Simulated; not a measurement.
A series in volume scale on Pt

Results calculated with an electronic-structure code, not measured. Free energy against uniform scaling of the volume at fixed shape and fractions; periodic cell, basis, potentials, k mesh and filling as listed.

The cell before it is scaled or strained (space group Fm-3m, No. 225):
```
CELL_PARAMETERS angstrom
0.00000 1.96740 1.96740
1.96740 0.00000 1.96740
1.96740 1.96740 0.00000
ATOMIC_POSITIONS crystal
Pt 0.00000 0.00000 0.00000
```

Settings of every row: functional PBE; dispersion none; potentials PAW; wave cutoff 500 eV; density cutoff 2000 eV; k mesh 10x10x10; k shift 0x0x0; occupations cold; smearing width 0.05 eV; spin none.

Limits: coarse k mesh, up to 40 meV an atom off; no spin-orbit coupling, which can matter with elements this heavy.

```
row  volume scale  V (Å³/atom)  energy above lowest point (meV/atom)  pressure (GPa)
  1        0.9406       14.326                                 103.5           27.77
  2        0.9703       14.778                                  41.5           16.46
  3             1        15.23                                     ?               ?
  4        1.0297       15.683                                     0           -0.68
  5        1.0594       16.135                                  11.3           -7.11
```

Question: what energy above lowest point and pressure should row 3 give?

Worked fit of energy above lowest point. Take u = (V_r/V)^(2/3) − 1 with V_r = 15.23 Å³ an atom, which is twice the finite (Eulerian) strain; such expansions in the strain, on which the Birch-Murnaghan equation of state is built, carry the rest volume and the bulk modulus. The shown rows have u = 0.04164, 0.02029, -0.01935, -0.03775. Least squares give energy above lowest point = 8.59 + 1040.7 × u + 29633 × u² meV/atom; a straight line predicts inner rows, each left out in turn, worse (root mean square 27 against 1.1 meV/atom). The rows lie off it by 0.2, -0.4, 0.5, -0.2 (root mean square 0.35 meV/atom). Its lowest point lies at u = -0.0176, or V = 15.64 Å³ an atom, and the curvature there gives the bulk modulus at fixed shape and fractions, B = (4/9)(1 + u)² E″(u)/V = 260 GPa. The withheld row has u = 0, so the fit gives 8.59 + 1040.7 × (0) + 29633 × (0)² = 8.6 meV/atom.

The calculation gave 8.7 meV/atom. The fit lies 0.1 meV/atom (1.1 % of the value, 0.097 % of the column's range) below it, one unit of the last digit.

Worked fit of pressure. Take u = (V_r/V)^(2/3) − 1 with V_r = 15.23 Å³ an atom, which is twice the finite (Eulerian) strain; such expansions in the strain, on which the Birch-Murnaghan equation of state is built, carry the rest volume and the bulk modulus. The shown rows have u = 0.04164, 0.02029, -0.01935, -0.03775. Least squares give pressure = 7.086 + 432.94 × u + 1521.6 × u² GPa; a straight line predicts inner rows, each left out in turn, worse (root mean square 1.4 against 0.099 GPa). The rows lie off it by 0.02, -0.04, 0.04, -0.02. The pressure vanishes at u = -0.0174, or V = 15.64 Å³ an atom, and there the bulk modulus at fixed shape and fractions is B = −V dP/dV = (2/3)(1 + u) dP/du = 249 GPa. The withheld row has u = 0, so the fit gives 7.086 + 432.94 × (0) + 1521.6 × (0)² = 7.09 GPa.

The calculation gave 7.08 GPa. The fit lies 0.01 GPa (0.029 % of the column's range) above it, one unit of the last digit.

Run times: 5 timed runs behind this took 0.56 to 1.1 s of wall time each (median 0.76 s), on one thread of Intel Xeon Platinum 8488C (Sapphire Rapids). The hosts were shared with other jobs. The program was a development build.
